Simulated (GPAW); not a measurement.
# TiC (Fm-3m) in GPAW: a series of runs, part 2 of 2

GPAW 26.7.0. Earlier steps stand in the parts before.

## Step 3: Relaxation of cell and atoms, PBE, target pressure -2 GPa, at which the enthalpy is minimised

Input file run.py:

```python
from ase import Atoms
from ase.filters import FrechetCellFilter
from ase.io import write
from ase.optimize import FIRE
from ase.units import GPa
from gpaw import GPAW, PW

atoms = Atoms(['Ti', 'C'],
              cell=[[0.0, 2.1657188437, 2.1657188437],
                    [2.1657188437, 0.0, 2.1657188437],
                    [2.1657188437, 2.1657188437, 0.0]],
              scaled_positions=[[0.0, 0.0, 0.0],
                                [0.5, 0.5, 0.5]],
              pbc=True)

calc = GPAW(mode=PW(800),
            xc='PBE',
            kpts={'size': (11, 11, 11), 'gamma': True},
            occupations={'name': 'fermi-dirac', 'width': 0.05},
            nbands=18,
            convergence={'density': 1e-05, 'forces': 0.0001},
            maxiter=150,
            txt='gpaw.txt')
atoms.calc = calc
opt = FIRE(FrechetCellFilter(atoms, scalar_pressure=-2 * GPa), trajectory='relax.traj', logfile='-')
done = opt.run(fmax=0.02, steps=100)
calc.write('gs.gpw')
write('result.traj', atoms)
print('Converged:', done)
print('Cell:', atoms.cell.cellpar().round(4))
print('Volume:', round(atoms.get_volume(), 4))
print(atoms.get_scaled_positions().round(5))
```

Potentials or basis: GPAW PAW data sets (gpaw-data 1.2.1), pw.

Run with:

```sh
> OMP_NUM_THREADS=1 python run.py
```

It took 2 min on 1 thread of Arm Neoverse V1, shared host; peak memory 0.24 GiB.

Results (log left out):

```yaml
Free_energy: -17.5682 eV
Relaxed_volume: 10.29 Å³/atom
Relaxed_cell: a = 3.076 Å, b = 3.076 Å, c = 3.076 Å, α = 60.00°, β = 60.00°, γ = 60.00°
Space_group_after_relaxing_to_0.05_Å: Fm-3m (No. 225)
Energy_change_on_relaxing_the_enthalpy_is_what_falls: +0.1 meV/atom
Ionic_steps: 7
Pressure_after_relaxing: -2.3 GPa
Band_gap_on_the_k_mesh: none (metal or under the smearing width)
```

The path:
| step | energy change (eV) | largest force (eV/Å) | pressure (GPa) | volume (Å³) |
| --- | --- | --- | --- | --- |
| 1 | 0.0000 | 0.0000 | 0.94 | 20.32 |
| 2 | -0.0004 | 0.0000 | 0.23 | 20.37 |
| 3 | -0.0005 | 0.0000 | -1.01 | 20.47 |
| 4 | 0.0004 | 0.0000 | -2.45 | 20.59 |
| 5 | 0.0003 | 0.0000 | -2.42 | 20.59 |
| 6 | 0.0003 | 0.0000 | -2.37 | 20.59 |
| 7 | 0.0003 | 0.0000 | -2.30 | 20.58 |

Final structure:
```
Ti C
1.0
     0.00000    2.17510    2.17510
     2.17510    0.00000    2.17510
     2.17510    2.17510    0.00000
Ti C
1 1
Direct
  0.00000 0.00000 0.00000
  0.50000 0.50000 0.50000
```

Levels at points of the mesh, in eV from the Fermi level:
```csv
k point,band 6,band 7,band 8,band 9,band 10,band 11
"(0.00, 0.00, 0.00)",0.63,0.63,0.63,1.59,1.59,1.59
```

Caveat: the real-space grid changes only in steps as the cell moves.

## Step 4: Relaxation of cell and atoms, LDA

Input file run.py:

```python
from ase.filters import FrechetCellFilter
from ase.io import read, write
from ase.optimize import LBFGS
from gpaw import GPAW, PW

atoms = read('POSCAR')

calc = GPAW(mode=PW(800),
            xc='LDA',
            kpts={'size': (11, 11, 11), 'gamma': True},
            occupations={'name': 'fermi-dirac', 'width': 0.05},
            nbands=18,
            convergence={'density': 1e-05, 'forces': 0.0001},
            maxiter=150,
            txt='gpaw.txt')
atoms.calc = calc
opt = LBFGS(FrechetCellFilter(atoms), trajectory='relax.traj', logfile='-')
done = opt.run(fmax=0.05, steps=40)
calc.write('gs.gpw')
write('result.traj', atoms)
print('Converged:', done)
print('Cell:', atoms.cell.cellpar().round(4))
print('Volume:', round(atoms.get_volume(), 4))
print(atoms.get_scaled_positions().round(5))
```

Input file POSCAR:

```
TiC
1.0
    0.0000000000      2.1657188437      2.1657188437
    2.1657188437      0.0000000000      2.1657188437
    2.1657188437      2.1657188437      0.0000000000
Ti C
1 1
Direct
    0.0000000000      0.0000000000      0.0000000000
    0.5000000000      0.5000000000      0.5000000000
```

Potentials or basis: the program's PAW data sets (release 1.2.1) made for this functional, pw.

Run with:

```sh
> OMP_NUM_THREADS=1 python run.py
```

gpaw.txt:

```text
__  _  _
 | _ |_)|_||  |
 |__||  | ||/\| - 26.7.0

Input parameters:
  mode=PW(ecut=800.0),
  convergence={'density': 1e-05, 'forces': 0.0001},
  kpts=MonkhorstPack(size=(11, 11, 11), gamma=True),
  maxiter=150,
  nbands=18,
  occupations=Occupations(name='fermi-dirac', width=0.05),
  xc=XC(name='LDA')

Diagonalizing LCAO Hamiltonian
Converting LCAO to pw mode

              C

       Ti

Atoms  # Å, Bohr magnetons
|   | symbol |        x |        y |        z |    initial magnetic moments |
|---|--------|----------|----------|----------|-----------------------------|
| 0 |     Ti | 0.000000 | 0.000000 | 0.000000 | ( 0.0000,  0.0000,  0.0000) |
| 1 |      C | 2.165719 | 2.165719 | 2.165719 | ( 0.0000,  0.0000,  0.0000) |

[... 539 lines left out ...]
|---|--------|-----------|-----------|-----------|-----------------------------|
| 0 |     Ti | -0.000000 | -0.000000 | -0.000000 | ( 0.0000,  0.0000,  0.0000) |
| 1 |      C |  2.131922 |  2.131922 |  2.131922 | ( 0.0000,  0.0000,  0.0000) |

Unit cell  # Å
| periodic |        x |        y |        z |  lengths |    angles |
|----------|----------|----------|----------|----------|-----------|
|      yes | 0.000000 | 2.131922 | 2.131922 | 3.014993 | 60.000000 |
|      yes | 2.131922 | 0.000000 | 2.131922 | 3.014993 | 60.000000 |
|      yes | 2.131922 | 2.131922 | 0.000000 | 3.014993 | 60.000000 |

Number of symmetries: 48
Symmetry operations  # r_c * U_cc + t_c -> r_c
|    | kind |            matrix            |
|----|------|------------------------------|
|  0 |  σ   |  1, 0, 0,  1, 0,-1,  1,-1, 0 |
|  1 |  C2  |  1, 0, 0,  1,-1, 0,  1, 0,-1 |
|  2 |  E   |  1, 0, 0,  0, 1, 0,  0, 0, 1 |
|  3 |  σ   |  1, 0, 0,  0, 0, 1,  0, 1, 0 |
|  4 |  C4  |  1, 0,-1,  1, 0, 0,  1,-1, 0 |
|  5 |  S6  |  1, 0,-1,  1,-1, 0,  1, 0, 0 |
|  6 |  σ   |  1, 0,-1,  0, 1,-1,  0, 0,-1 |
|  7 |  C3  |  1, 0,-1,  0, 0,-1,  0, 1,-1 |
|  8 |  S6  |  1,-1, 0,  1, 0, 0,  1, 0,-1 |
[... 224 lines left out ...]
No gap
No difference between direct/indirect transitions

Stress tensor  # eV/Ang^3
|         x |         y |         z |
|-----------|-----------|-----------|
| -0.002548 | -0.000000 | -0.000000 |
| -0.000000 | -0.002548 |  0.000000 |
| -0.000000 |  0.000000 | -0.002548 |

Forces  # eV/Ang
|        x |        y |        z |
|----------|----------|----------|
|  0.00000 | -0.00000 | -0.00000 |  # Ti   0
| -0.00000 | -0.00000 |  0.00000 |  # C    1

# Writing to gs.gpw (mode='')
```

It took 50 s on 1 thread of Arm Neoverse V1, shared host; peak memory 0.21 GiB.

What came out:

```yaml
Free_energy: -19.4849 eV
Relaxed_volume: 9.69 Å³/atom
Relaxed_cell: a = 3.015 Å, b = 3.015 Å, c = 3.015 Å, α = 60.00°, β = 60.00°, γ = 60.00°
Space_group_after_relaxing_to_0.05_Å: Fm-3m (No. 225)
Energy_gained_by_relaxing: 15.8 meV/atom
Ionic_steps: 3
Pressure_after_relaxing: 0.4 GPa
Band_gap_on_the_k_mesh: none (metal or under the smearing width)
```

The path:
```tsv
step	energy change (eV)	largest force (eV/Å)	pressure (GPa)	volume (Å³)
1	0.0000	0.0000	-11.84	20.32
2	-0.0190	0.0000	-7.93	19.99
3	-0.0316	0.0000	0.41	19.38
```

Final structure:
```cif
data_structure
_symmetry_space_group_name_H-M 'P 1'
_symmetry_Int_Tables_number 1
_cell_length_a 3.0150
_cell_length_b 3.0150
_cell_length_c 3.0150
_cell_angle_alpha 60.000
_cell_angle_beta 60.000
_cell_angle_gamma 60.000
_cell_volume 19.38
loop_
_atom_site_label
_atom_site_type_symbol
_atom_site_fract_x
_atom_site_fract_y
_atom_site_fract_z
_atom_site_occupancy
Ti1 Ti 0.00000 0.00000 0.00000 1
C1 C 0.50000 0.50000 0.50000 1
```

Caveat: the real-space grid changes only in steps as the cell moves.

## Step 5: Relaxation of cell and atoms, PBEsol

Edit run.py of step 4 so:

```diff
@@ -2,4 +2,6 @@
 from ase.io import read, write
-from ase.optimize import LBFGS
-from gpaw import GPAW, PW
+from ase.optimize import BFGS
+from gpaw import GPAW, PW, setup_paths
+
+setup_paths.insert(0, '.')
 
@@ -8,3 +10,3 @@
 calc = GPAW(mode=PW(800),
-            xc='LDA',
+            xc='PBEsol',
             kpts={'size': (11, 11, 11), 'gamma': True},
@@ -16,4 +18,4 @@
 atoms.calc = calc
-opt = LBFGS(FrechetCellFilter(atoms), trajectory='relax.traj', logfile='-')
-done = opt.run(fmax=0.05, steps=40)
+opt = BFGS(FrechetCellFilter(atoms), trajectory='relax.traj', logfile='-')
+done = opt.run(fmax=0.05, steps=60)
 calc.write('gs.gpw')
```

POSCAR is that of step 4.

Potentials or basis: PAW data sets generated in the run's folder for this functional, pw.

Run with:

```sh
> gpaw-setup -f PBEsol C Ti
> OMP_NUM_THREADS=1 python run.py
```

Run time: 51 s. Hardware: 1 thread of Arm Neoverse V1, shared host; peak memory 0.21 GiB.

Results (log left out):

| Quantity | Value |
| --- | --- |
| Free energy | -18.6487 eV |
| Relaxed volume | 9.93 Å³/atom |
| Relaxed cell | a = 3.039 Å, b = 3.039 Å, c = 3.039 Å, α = 60.00°, β = 60.00°, γ = 60.00° |
| Space group after relaxing (to 0.05 Å) | Fm-3m (No. 225) |
| Energy gained by relaxing | 3.4 meV/atom |
| Ionic steps | 3 |
| Pressure after relaxing | 0.1 GPa |
| Band gap on the k mesh | none (metal or under the smearing width) |

The path:
```
step  energy change (eV)  largest force (eV/Å)  pressure (GPa)  volume (Å³)
   1              0.0000                0.0000           -5.85        20.32
   2             -0.0043                0.0000           -3.87        20.16
   3             -0.0069                0.0000            0.09        19.85
```

Final structure:
```cif
data_structure
_symmetry_space_group_name_H-M 'P 1'
_symmetry_Int_Tables_number 1
_cell_length_a 3.0393
_cell_length_b 3.0393
_cell_length_c 3.0393
_cell_angle_alpha 60.000
_cell_angle_beta 60.000
_cell_angle_gamma 60.000
_cell_volume 19.85
loop_
_atom_site_label
_atom_site_type_symbol
_atom_site_fract_x
_atom_site_fract_y
_atom_site_fract_z
_atom_site_occupancy
Ti1 Ti 0.00000 0.00000 0.00000 1
C1 C 0.50000 0.50000 0.50000 1
```

Levels at points of the mesh, in eV from the Fermi level:
```tsv
k point	band 6	band 7	band 8	band 9	band 10	band 11
(0.00, 0.00, 0.00)	0.62	0.62	0.62	1.67	1.67	1.67
```

Caveat: the real-space grid changes only in steps as the cell moves.

## Step 6: Relaxation of cell and atoms, RPBE

Edit run.py of step 5 so:

```diff
@@ -3,5 +3,3 @@
 from ase.optimize import BFGS
-from gpaw import GPAW, PW, setup_paths
-
-setup_paths.insert(0, '.')
+from gpaw import GPAW, PW
 
@@ -10,3 +8,3 @@
 calc = GPAW(mode=PW(800),
-            xc='PBEsol',
+            xc='RPBE',
             kpts={'size': (11, 11, 11), 'gamma': True},
```

POSCAR is that of step 5.

Potentials or basis: the program's PAW data sets (release 1.2.1) made for this functional, pw.

Run with:

```sh
> OMP_NUM_THREADS=1 python run.py
```

Wall time 67 s (1 thread of Arm Neoverse V1, shared host); peak memory 0.21 GiB.

The run converged. Its results:

- Free energy: -16.6645 eV
- Relaxed volume: 10.38 Å³/atom
- Relaxed cell: a = 3.085 Å, b = 3.085 Å, c = 3.085 Å, α = 60.00°, β = 60.00°, γ = 60.00°
- Space group after relaxing (to 0.05 Å): Fm-3m (No. 225)
- Energy gained by relaxing: 4.7 meV/atom
- Ionic steps: 3
- Pressure after relaxing: 0.1 GPa
- Band gap on the k mesh: none (metal or under the smearing width)

Step by step:
```tsv
step	energy change (eV)	largest force (eV/Å)	pressure (GPa)	volume (Å³)
1	0.0000	0.0000	5.61	20.32
2	-0.0050	0.0000	3.64	20.47
3	-0.0094	0.0000	0.08	20.77
```

Final structure:
```xyz
2
Lattice="0.0000 2.1816 2.1816 2.1816 0.0000 2.1816 2.1816 2.1816 0.0000" Properties=species:S:1:pos:R:3 pbc="T T T"
Ti    0.0000    0.0000    0.0000
C     2.1816    2.1816    2.1816
```

Levels at points of the mesh, in eV from the Fermi level:
```tsv
k point	band 6	band 7	band 8	band 9	band 10	band 11
(0.00, 0.00, 0.00)	0.65	0.65	0.65	1.58	1.58	1.58
```

Caveat: the real-space grid changes only in steps as the cell moves.

## Step 7: The runs side by side

```csv
task,level,potentials or basis,cell,smearing,optimizer,fmax,max steps,target pressure,convergence,gap on the mesh (eV),pressure (GPa),relaxed volume (Å³/atom)
single point,PBE,"GPAW PAW data sets (gpaw-data 1.2.1), pw",as given,gaussian 0.011 eV,-,-,-,-,-,none,0.9,-
relaxation of cell and atoms,PBE,"GPAW PAW data sets (gpaw-data 1.2.1), pw",relaxed to -2 GPa,fermi-dirac 0.05 eV,FIRE,0.02 eV/Å,100,-2 GPa,density=1e-05 forces=0.0001,none,-2.3,-
relaxation of cell and atoms,LDA,"the program's PAW data sets (release 1.2.1) made for this functional, pw",relaxed,fermi-dirac 0.05 eV,LBFGS,0.05 eV/Å,40,-,density=1e-05 forces=0.0001,none,0.4,9.69
relaxation of cell and atoms,PBEsol,"PAW data sets generated in the run's folder for this functional, pw",relaxed,fermi-dirac 0.05 eV,BFGS,0.05 eV/Å,60,-,density=1e-05 forces=0.0001,none,0.1,9.93
relaxation of cell and atoms,RPBE,"the program's PAW data sets (release 1.2.1) made for this functional, pw",relaxed,fermi-dirac 0.05 eV,BFGS,0.05 eV/Å,60,-,density=1e-05 forces=0.0001,none,0.1,10.38
```

Alike in all rows: no spin polarisation; k mesh 11 × 11 × 11; cutoff (eV) 800.

Caveats: the real-space grid changes only in steps as the cell moves (some runs).

Absolute energies hang on the potentials; compare differences alone.
